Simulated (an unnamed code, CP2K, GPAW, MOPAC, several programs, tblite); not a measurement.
# K2S: cheap methods against density-functional theory, part 2 of 2

Aim: run K2S through methods of unlike cost and see what each gets.

Several programs; a static lattice, no spin polarisation. Earlier steps stand in the parts before.

**5. PBE/DZVP (small basis, CP2K 2026.2)**

A small atomic basis brings errors of its own in gap and pressure, and the grid adds noise to the pressure.

run.inp reads:

```
&GLOBAL
 PROJECT run
 RUN_TYPE ENERGY_FORCE
 PRINT_LEVEL LOW
&END GLOBAL
&FORCE_EVAL
 METHOD QS
 STRESS_TENSOR ANALYTICAL
 &DFT
  BASIS_SET_FILE_NAME BASIS_MOLOPT
  POTENTIAL_FILE_NAME GTH_POTENTIALS
  &QS
   EXTRAPOLATION USE_GUESS
  &END QS
  &MGRID
   CUTOFF 500
   REL_CUTOFF 50
  &END MGRID
  &XC
   &XC_FUNCTIONAL PBE
   &END XC_FUNCTIONAL
  &END XC
  &KPOINTS
   SCHEME MONKHORST-PACK 5 5 5
   SYMMETRY F
   FULL_GRID F
  &END KPOINTS
  &SCF
   ADDED_MOS 9
   EPS_SCF 1e-6
   MAX_SCF 80
   &DIAGONALIZATION
   &END DIAGONALIZATION
   &MIXING
    METHOD BROYDEN_MIXING
    ALPHA 0.3
   &END MIXING
   &SMEAR
    METHOD FERMI_DIRAC
    ELECTRONIC_TEMPERATURE [K] 232
   &END SMEAR
   &PRINT
    &ITERATION_INFO
    &END ITERATION_INFO
   &END PRINT
  &END SCF
  &PRINT
   &BAND_STRUCTURE
    FILE_NAME bands.bs
    ADDED_MOS 6
    &KPOINT_SET
     UNITS B_VECTOR
     SPECIAL_POINT 0.00000000 0.00000000 0.00000000
     NPOINTS 0
    &END KPOINT_SET
    &KPOINT_SET
     UNITS B_VECTOR
     SPECIAL_POINT 0.50000000 0.00000000 0.50000000
     NPOINTS 0
    &END KPOINT_SET
    &KPOINT_SET
     UNITS B_VECTOR
     SPECIAL_POINT 0.62500000 0.25000000 0.62500000
     NPOINTS 0
    &END KPOINT_SET
    &KPOINT_SET
     UNITS B_VECTOR
     SPECIAL_POINT 0.37500000 0.37500000 0.75000000
     NPOINTS 0
    &END KPOINT_SET
    &KPOINT_SET
     UNITS B_VECTOR
     SPECIAL_POINT 0.50000000 0.50000000 0.50000000
     NPOINTS 0
    &END KPOINT_SET
    &KPOINT_SET
     UNITS B_VECTOR
     SPECIAL_POINT 0.50000000 0.25000000 0.75000000
     NPOINTS 0
    &END KPOINT_SET
    &KPOINT_SET
     UNITS B_VECTOR
     SPECIAL_POINT 0.00000000 0.50000000 0.50000000
     NPOINTS 0
    &END KPOINT_SET
    &KPOINT_SET
     UNITS B_VECTOR
     SPECIAL_POINT 0.25000000 0.00000000 0.00000000
     NPOINTS 0
    &END KPOINT_SET
    &KPOINT_SET
     UNITS B_VECTOR
     SPECIAL_POINT 0.00000000 0.25000000 0.00000000
     NPOINTS 0
    &END KPOINT_SET
    &KPOINT_SET
     UNITS B_VECTOR
     SPECIAL_POINT 0.00000000 0.00000000 0.25000000
     NPOINTS 0
    &END KPOINT_SET
    &KPOINT_SET
     UNITS B_VECTOR
     SPECIAL_POINT 0.25000000 0.25000000 0.00000000
     NPOINTS 0
    &END KPOINT_SET
    &KPOINT_SET
     UNITS B_VECTOR
     SPECIAL_POINT 0.25000000 0.00000000 0.25000000
     NPOINTS 0
    &END KPOINT_SET
    &KPOINT_SET
     UNITS B_VECTOR
     SPECIAL_POINT 0.00000000 0.25000000 0.25000000
     NPOINTS 0
    &END KPOINT_SET
    &KPOINT_SET
     UNITS B_VECTOR
     SPECIAL_POINT 0.25000000 0.25000000 0.25000000
     NPOINTS 0
    &END KPOINT_SET
   &END BAND_STRUCTURE
  &END PRINT
 &END DFT
 &SUBSYS
  &CELL
   A 5.23643496 0.00000000 0.00000000
   B 2.61821748 4.53488570 0.00000000
   C 2.61821748 1.51162857 4.27553124
  &END CELL
  &COORD
   SCALED
   K 0.25000000 0.25000000 0.25000000
   K 0.75000000 0.75000000 0.75000000
   S -0.00000000 0.00000000 0.00000000
  &END COORD
  &KIND K
   BASIS_SET DZVP-MOLOPT-SR-GTH
   POTENTIAL GTH-PBE
  &END KIND
  &KIND S
   BASIS_SET DZVP-MOLOPT-SR-GTH
   POTENTIAL GTH-PBE
  &END KIND
 &END SUBSYS
 &PRINT
  &STRESS_TENSOR
  &END STRESS_TENSOR
  &FORCES
  &END FORCES
 &END PRINT
&END FORCE_EVAL
```

Run with:

```bash
$ cp2k.psmp -i run.inp
```

Output (excerpt; [...] marks lines left out):

```text
[...]
 CP2K| version string:                                       CP2K version 2026.2
[...]
                             - Atoms:                                          3
[...]
                             - Spherical basis functions:                     41
[...]
 Number of electrons:                                                         24
[...]
     1 NoMix/Diag. 0.30E+00     0.91359253       -66.9195885310 -6.69E+01
[...]
    12 Broy./Diag. 0.30E+00     0.00000094       -66.8440404304  2.51E-05
  *** SCF run converged in    12 steps ***
[...]
  Overlap energy of the core charge distribution:               0.00000000000000
  Self energy of the core charge distribution:               -138.42794424903877
  Core Hamiltonian energy:                                     32.50776164897437
  Hartree energy:                                              50.10184994515362
  Exchange-correlation energy:                                -11.02570777552887
  Electronic entropic energy:                                  -0.00000000000013
  Fermi energy:                                                 0.13971168873279
  Total energy:                                               -66.84404043043979
  Total energy (extrapolated to T->0):                        -66.84404043043972
[...]
 ENERGY| Total FORCE_EVAL ( QS ) energy [hartree]            -66.844035985965533
 FORCES| Atomic forces [hartree/bohr]
 FORCES|   Atom     x               y               z               |f|
 FORCES|      1  3.59951967E-09 -3.92809808E-08 -2.68675298E-08   4.77264722E-08
 FORCES|      2 -3.59953402E-09 -1.83449641E-08  4.45999582E-08   4.83595970E-08
 FORCES|      3  2.98113541E-15  5.76215961E-08 -1.77198543E-08   6.02846711E-08
 FORCES| Sum    -1.13685871E-14 -4.34872508E-12  1.25741148E-11
 FORCES| Total atomic force                                       1.33048826E-11
 STRESS| Analytical stress tensor [bar]
 STRESS|                        x                   y                   z
 STRESS|      x        5.14390605883E+03  -5.88788246788E-03  -4.16337389606E-03
 STRESS|      y       -5.88788246788E-03   5.14367757013E+03   6.55379728259E-02
 STRESS|      z       -4.16337389606E-03   6.55379728259E-02   5.14355815468E+03
 STRESS| 1/3 Trace                                             5.14371392788E+03
 STRESS| Determinant                                           1.36091318027E+11
[...]
```

Gap 2.46 eV; pressure 0.5 GPa.

Further single points at scaled volumes (the reference cell, shape and fractional coordinates held; logs not shown):

| volume (Å³/atom) | energy (meV/atom, from the lowest) |
| --- | --- |
| 29.78 | 52.8 |
| 31.81 | 15.4 |
| 33.84 | 0.0 |
| 35.87 | 0.7 |
| 37.90 | 13.1 |

A third-order Birch-Murnaghan fit gives V₀ = 34.73 Å³ an atom and B₀ = 19 GPa, with shape and fractional coordinates held.

**6. coarse PBE (low cutoff and mesh, the unnamed code)**

input.yaml reads:

```yaml
crystal:
  lattice:
    - [0.0, 3.7027186719, 3.7027186719]
    - [3.7027186719, 0.0, 3.7027186719]
    - [3.7027186719, 3.7027186719, 0.0]
  atoms:
    - { symbol: K, position: [0.25, 0.25, 0.25] }
    - { symbol: K, position: [0.75, 0.75, 0.75] }
    - { symbol: S, position: [0.0, 0.0, 0.0] }
kpoints:
  mp_grid: { grid: [2, 2, 2] }
  band_path:
    path:
      - [0.0, 0.0, 0.0]
      - [0.5, 0.0, 0.5]
      - [0.625, 0.25, 0.625]
      - [0.375, 0.375, 0.75]
      - [0.5, 0.5, 0.5]
      - [0.5, 0.25, 0.75]
      - [0.0, 0.5, 0.5]
    npoints: 1
hamiltonian:
  xc: pbe
scf:
  occupations: { method: fermi_dirac, width: 0.02 }
  n_extra_bands: 4
output:
  forces: true
  stress: true
  eigenvalues: true
basis:
  ecutwfc: 260
```

Run with:

```bash
$ dft run input.yaml --threads 2 --pin off --max-ram 3686MiB --backend cpu --events-out ev --progress --plain --runs-dir out
```

Output (excerpt; [...] marks lines left out):

```text
Warning: basis.ecutwfc = 260 eV is below the records' recommended 420 eV, and the density's cutoff is lower with it unless basis.ecutrho_ratio is high enough to keep the records' density cutoff: compare with a run at a higher cutoff
Warning: RAYON_NUM_THREADS=2 ignored (pool sized by the plan → 2); use --threads N
scf.n_extra_bands = 4 over 12 filled bands (N_el = 24.0): the run solves 16 bands
[...]
Pseudopotentials: kind: paw
Pseudopotential: K, paw, valence charge 9, recommended cutoff 420 eV (normal), K.paw
Pseudopotential: S, paw, valence charge 6, recommended cutoff 420 eV (normal), S.paw
Functional definition: PBE
[...]
Crystal: 3 atoms, lattice volume = 101.529 Å³
Basis set: ecut = 260 eV, 941 PW (Γ), exchange–correlation on 60×60×60 points (8 copies of the dense FFT grid, shifted against one another)
Bands: 16, of which v1, the nominal top of the filled ones, is band 12 counted from 1 (11 counted from 0)
Symmetry: 48 space group operations
Space group: Fm-3m (ITA 225), of the structure as read, at distance tolerance 4.7e-5 Å
k-points: 3 of 8
[...]
SCF iter   1: F=—  HF=-3980.585106 eV  |F-HF|=—  |Δ(HF+E_count)|=         —  Δρ=4.22e-3  dr2=1.38e-2  ethr=1.77e-3  ⟨swp⟩=6.3  Hψ=248  notcnv=0
[...]
SCF iter   6: F=-3980.581527 eV  HF=-3980.581527 eV  |F-HF|=3.37e-10  |Δ(HF+E_count)|=   3.41e-7  Δρ=2.17e-6  dr2=6.31e-9  ethr=4.17e-10  ⟨swp⟩=6.0  Hψ=205  notcnv=0
[...]
NSCF: frozen V_eff on 7 k-points
SCF converged after 6 iterations
Free energy (F): -3980.581527 eV
[...]
E sigma→0 (E₀):  -3980.581527 eV
Fermi energy:    3.885764 eV
[...]
--- Forces (eV/Å), atoms counted from 1 ---
  atom   1  K     -0.00000000     0.00000000     0.00000000
  atom   2  K     -0.00000000     0.00000000    -0.00000000
  atom   3  S     -0.00000000    -0.00000000     0.00000000
[...]
--- Stress (GPa, compression-positive) ---
        0.559827       0.000000      -0.000000
        0.000000       0.559827      -0.000000
        0.000000       0.000000       0.559827
  P = ⅓ Tr σ = 0.5598 GPa (5.598 kbar)
--- Band table (eV) ---
  k-point 0: bands = ["-26.6457", "-26.5645", "-10.2177", "-10.2177", "-10.2177", "-9.9798", "-9.9798", "-9.9798", "-6.8921", "2.4903", "2.4903", "2.4903", "5.0483", "8.1351", "8.1351", "10.1401"]
[...]
```

Run time: 0.34 s. Hardware: 2 threads of Arm Neoverse V2, shared host; peak memory 0.26 GiB.

Gap 2.36 eV; pressure 0.6 GPa.

Further single points at scaled volumes (the reference cell, shape and fractional coordinates held; logs not shown):

| volume (Å³/atom) | energy (meV/atom, from the lowest) |
| --- | --- |
| 31.14 | 30.2 |
| 32.49 | 15.0 |
| 33.84 | 0.0 |
| 35.20 | 6.5 |
| 36.55 | 6.8 |
| 37.90 | 16.4 |

No fit is made from these points.

**7. PBE (plane waves, the unnamed code)**

input.yaml: that of step 6 with these lines changed.

```diff
@@ -10,3 +10,3 @@
 kpoints:
-  mp_grid: { grid: [2, 2, 2] }
+  mp_grid: { grid: [6, 6, 6] }
   band_path:
@@ -24,3 +24,3 @@
 scf:
-  occupations: { method: fermi_dirac, width: 0.02 }
+  occupations: { method: fixed }
   n_extra_bands: 4
@@ -30,3 +30 @@
   eigenvalues: true
-basis:
-  ecutwfc: 260
```

Run with:

```bash
$ dft run input.yaml --threads 2 --pin off --max-ram 3686MiB --backend cpu --events-out ev --progress --plain --runs-dir out
```

Output (excerpt; [...] marks lines left out):

```text
Warning: RAYON_NUM_THREADS=2 ignored (pool sized by the plan → 2); use --threads N
scf.n_extra_bands = 4 over 12 filled bands (N_el = 24.0): the run solves 16 bands
[...]
[... 4 set-up lines as earlier in the session ...]
[...]
Crystal: 3 atoms, lattice volume = 101.529 Å³
Basis set: ecut = 420 eV, 1989 PW (Γ), exchange–correlation on 72×72×72 points (8 copies of the dense FFT grid, shifted against one another)
Bands: 16, of which v1, the nominal top of the filled ones, is band 12 counted from 1 (11 counted from 0)
[... 2 set-up lines as earlier in the session ...]
k-points: 16 of 216
[...]
SCF iter   1: F=—  HF=-3980.857259 eV  |F-HF|=—  |Δ(HF+E_count)|=         —  Δρ=5.87e-4  dr2=7.61e-4  ethr=1.77e-3  ⟨swp⟩=4.8  Hψ=1172  notcnv=0  defer=25
[...]
SCF iter   6: F=-3980.856228 eV  HF=-3980.856228 eV  |F-HF|=7.97e-9  |Δ(HF+E_count)|=   5.49e-7  Δρ=3.63e-6  dr2=1.34e-8  ethr=4.17e-10  ⟨swp⟩=6.6  Hψ=1607  notcnv=0
[...]
NSCF: frozen V_eff on 7 k-points
SCF converged after 6 iterations
Free energy (F): -3980.856228 eV
[...]
E sigma→0 (E₀):  -3980.856228 eV
Fermi energy:    2.613362 eV
[...]
--- Forces (eV/Å), atoms counted from 1 ---
  atom   1  K      0.00000000     0.00000000     0.00000000
  atom   2  K      0.00000000    -0.00000000    -0.00000000
  atom   3  S     -0.00000000     0.00000000    -0.00000000
[...]
--- Stress (GPa, compression-positive) ---
        0.445349      -0.000000      -0.000000
       -0.000000       0.445349       0.000000
       -0.000000      -0.000000       0.445349
  P = ⅓ Tr σ = 0.4453 GPa (4.453 kbar)
--- Band table (eV; the first three rows and the last of 16) ---
  k-point 0: bands = ["-26.6038", "-26.5216", "-10.1981", "-10.1981", "-10.1981", "-9.9608", "-9.9608", "-9.9608", "-6.9994", "2.4169", "2.4169", "2.4169", "4.9943", "8.0771", "8.0771", "10.0742"]
[...]
```

Run time: 0.96 s. Hardware: 2 threads of Arm Neoverse V2, shared host; peak memory 0.31 GiB.

Gap 2.38 eV; pressure 0.4 GPa.

An earlier relaxation at this level, not shown, gives 34.61 Å³ an atom.

Further single points at scaled volumes (its own cell, shape and fractional coordinates held; logs not shown):

| volume (Å³/atom) | energy (meV/atom, from the lowest) |
| --- | --- |
| 32.54 | 8.1 |
| 33.58 | 2.0 |
| 34.61 | 0.0 |
| 35.65 | 1.6 |
| 36.69 | 6.3 |

A third-order Birch-Murnaghan fit gives V₀ = 34.64 Å³ an atom and B₀ = 18 GPa, with shape and fractional coordinates held.

**8. r2SCAN (plane waves, the unnamed code)**

input.yaml: that of step 7 with these lines changed.

```diff
@@ -22,3 +22,3 @@
 hamiltonian:
-  xc: pbe
+  xc: r2scan
 scf:
```

Run with:

```bash
$ dft run input.yaml --threads 2 --pin off --max-ram 3686MiB --backend cpu --events-out ev --progress --plain --runs-dir out
```

Output (excerpt; [...] marks lines left out):

```text
Warning: RAYON_NUM_THREADS=2 ignored (pool sized by the plan → 2); use --threads N
scf.n_extra_bands = 4 over 12 filled bands (N_el = 24.0): the run solves 16 bands
[...]
[... 1 set-up line as earlier in the session ...]
Pseudopotential: K, paw, valence charge 9, recommended cutoff 500 eV (meta_gga), K.paw
Pseudopotential: S, paw, valence charge 6, recommended cutoff 500 eV (meta_gga), S.paw
Functional definition: r2SCAN
[...]
Crystal: 3 atoms, lattice volume = 101.529 Å³
Basis set: ecut = 500 eV, 2637 PW (Γ), exchange–correlation on 160×160×160 points (64 copies of the dense FFT grid, shifted against one another)
Bands: 16, of which v1, the nominal top of the filled ones, is band 12 counted from 1 (11 counted from 0)
[... 2 set-up lines as earlier in the session ...]
k-points: 16 of 216
[...]
SCF iter   6: F=-3994.564919 eV  HF=-3994.564919 eV  |F-HF|=1.18e-8  |Δ(HF+E_count)|=   3.16e-7  Δρ=3.43e-6  dr2=1.59e-8  dr2_τ=6.51e-10  ethr=4.17e-10  ⟨swp⟩=7.9  Hψ=1589  notcnv=0
[...]
NSCF: frozen V_eff on 7 k-points
SCF converged after 6 iterations
Free energy (F): -3994.564919 eV
[...]
E sigma→0 (E₀):  -3994.564919 eV
Fermi energy:    2.354851 eV
[...]
--- Forces (eV/Å), atoms counted from 1 ---
  atom   1  K     -0.00000000     0.00000000    -0.00000000
  atom   2  K     -0.00000000    -0.00000000    -0.00000000
  atom   3  S     -0.00000000    -0.00000000    -0.00000000
[...]
--- Stress (GPa, compression-positive) ---
        0.007164       0.000000      -0.000000
       -0.000000       0.007164       0.000000
        0.000000       0.000000       0.007164
  P = ⅓ Tr σ = 0.0072 GPa (0.072 kbar)
--- Band table (eV; the first three rows and the last of 16) ---
  k-point 0: bands = ["-28.0329", "-27.9522", "-10.8532", "-10.8532", "-10.8532", "-10.6190", "-10.6190", "-10.6190", "-7.6899", "2.1570", "2.1570", "2.1570", "5.1086", "8.3058", "8.3058", "10.3476"]
[...]
```

It took 2.5 s on 2 threads of Arm Neoverse V2, shared host; peak memory 0.59 GiB.

Gap 2.75 eV; pressure 0.0 GPa.

An earlier relaxation at this level, not shown, gives 33.84 Å³ an atom.

Further single points at scaled volumes (its own cell, shape and fractional coordinates held; logs not shown):

| volume (Å³/atom) | energy (meV/atom, from the lowest) |
| --- | --- |
| 31.81 | 8.7 |
| 32.83 | 2.1 |
| 33.84 | 0.0 |
| 34.86 | 1.8 |
| 35.87 | 6.8 |

A third-order Birch-Murnaghan fit gives V₀ = 33.86 Å³ an atom and B₀ = 20 GPa, with shape and fractional coordinates held.

**9. The ladder**

Run the same way but not shown above: GFN1-xTB (tblite), PBE/single-zeta, PBE/SZV, GLLB-SC.

Gap and time are those of the single point on the reference cell; the volume comes from each method's relaxation, or else from its energy curve; the modulus is at fixed shape. Times are rough (shared host). GLLB-SC's gap includes its derivative discontinuity.

| method | kind | gap (eV) | volume (Å³/atom) | B₀ (GPa) | atoms computed | CPU time |
| --- | --- | --- | --- | --- | --- | --- |
| PM6 | semi-empirical | 7.90 | – | – | 96 | – |
| PM7 | semi-empirical | 9.00 | 32.01 | 69 | 96 | – |
| GFN1-xTB (tblite) | tight binding | – | – | – | 96 | – |
| GFN2-xTB (tblite) | tight binding | 0.04 | – | – | 96 | – |
| PBE/DZVP | small basis | 2.46 | 34.73 | 19 | 3 | – |
| PBE/single-zeta | small basis | 1.76 | – | – | 3 | – |
| PBE/SZV | small basis | 0.00 | – | – | 3 | – |
| coarse PBE | low cutoff and mesh | 2.36 | – | – | 3 | 0.56 s |
| GLLB-SC | model potential | 6.03 | – | – | 3 | – |
| PBE | plane waves | 2.38 | 34.61 | 18 | 3 | 1.8 s |
| r2SCAN | plane waves | 2.75 | 33.84 | 20 | 3 | 4.7 s |

**10. Results**

The summary covers parts 1 to 2.

| quantity | value |
| --- | --- |
| r2SCAN | gap 2.75 eV, 33.84 Å³/atom, B₀ 20 GPa |
| gap: nearest and farthest of the other methods | PBE/DZVP (-0.30 eV), PM7 (+6.24 eV) |
| volume: nearest and farthest of the other methods | PBE/DZVP (+2.6 %), PM7 (-5.4 %) |
| bulk modulus: nearest and farthest of the other methods | PBE/DZVP (-7 %), PM7 (+244 %) |

In words: For the gap, of the 8 methods compared (full PBE left aside), PBE/DZVP comes nearest to r2SCAN and PM7 is farthest. For the volume, of the 2 methods compared (full PBE left aside), PBE/DZVP comes nearest to r2SCAN and PM7 is farthest. For the bulk modulus, of the 2 methods compared (full PBE left aside), PBE/DZVP comes nearest to r2SCAN and PM7 is farthest. A minimal basis or a coarse cutoff and mesh shifts results by its own error, so closeness to r2SCAN can be chance. Cluster runs see only the k-points that fold onto the zone centre, so their gaps can miss the band edges. GLLB-SC is compared with its derivative discontinuity added. GFN1-xTB (tblite) ended in an unphysical state and is left out of the comparison. No volume is given for PM6, GFN2-xTB (tblite), PBE/single-zeta, PBE/SZV, coarse PBE, which can hide a larger miss. Overlaps count as a gap of zero in the misses; they are PBE/SZV -0.06 eV. PBE/SZV disagrees with r2SCAN even on whether there is a gap. r2SCAN is a yardstick, not the truth: it usually gives gaps below the measured ones.
